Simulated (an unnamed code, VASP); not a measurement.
CsSnI3: VASP beside the unnamed code

```
Cs I Sn
1.0
     6.20570    0.00000    0.00000
     0.00000    6.20570    0.00000
     0.00000    0.00000    6.20570
Cs I Sn
1 3 1
Cartesian
  0.0000 0.0000 0.0000
  3.1029 3.1029 0.0000
  3.1029 0.0000 3.1029
  0.0000 3.1029 3.1029
  3.1029 3.1029 3.1029
```

Alike in both runs: task relaxation of cell and atoms; functional RPBE; dispersion D3(BJ); k mesh 4 × 4 × 4; occupations fermi-dirac, width 0.05 eV; no spin polarisation.

```csv
,VASP,unnamed code
version,VASP 6.6.1,unnamed code
potentials or method,"VASP PAW PBE potentials, release 64 (Cs_sv, I, Sn_d)",unnamed-code PAW
plane-wave cutoff (eV),600,420
valence electrons in the cell,44,74
```

```csv
,VASP,unnamed code,unnamed code less VASP
"gap on the k mesh at the Fermi level, each at its own relaxed structure (eV)",none,none,-
relaxed volume (Å³/atom),37.50,37.53,+0.023
relaxed cell length with the largest relative difference (Å),5.724,5.725,+0.0012
energy change over the relaxation (meV/atom),-163,-163,-0.2
```

A gap of «none» marks a metal or a gap that the smearing closes. The two sets of potentials don't hold the same shells in valence.

Caveats: the volume moved by over 15 %; pairwise dispersion overbinds metals, which lowers pressure and volume; the PAW data sets were made with another functional, which shifts forces and pressure a little (VASP); the plane-wave basis is chosen anew once the cell has moved, so the energies of steps on either side of that aren't comparable (unnamed code); the PAW data sets come from PBE, with cores solved anew for the run's functional, which leaves a small shift of forces and pressure (unnamed code). Spin-orbit coupling is left out, which matters for the levels of Cs, I.

Cost of the runs:

- unnamed code: 21 s of wall time on 2 threads of an Arm Neoverse V2, started by `dft run input.yaml --threads 2 --pin off --max-ram 5632MiB --backend cpu --events-out ev --progress --plain --runs-dir out`.

Each run was timed once on a host shared with other jobs, which can slow it. The unnamed code's time covers its whole relaxation, of 6 steps. The unnamed code was a development build.
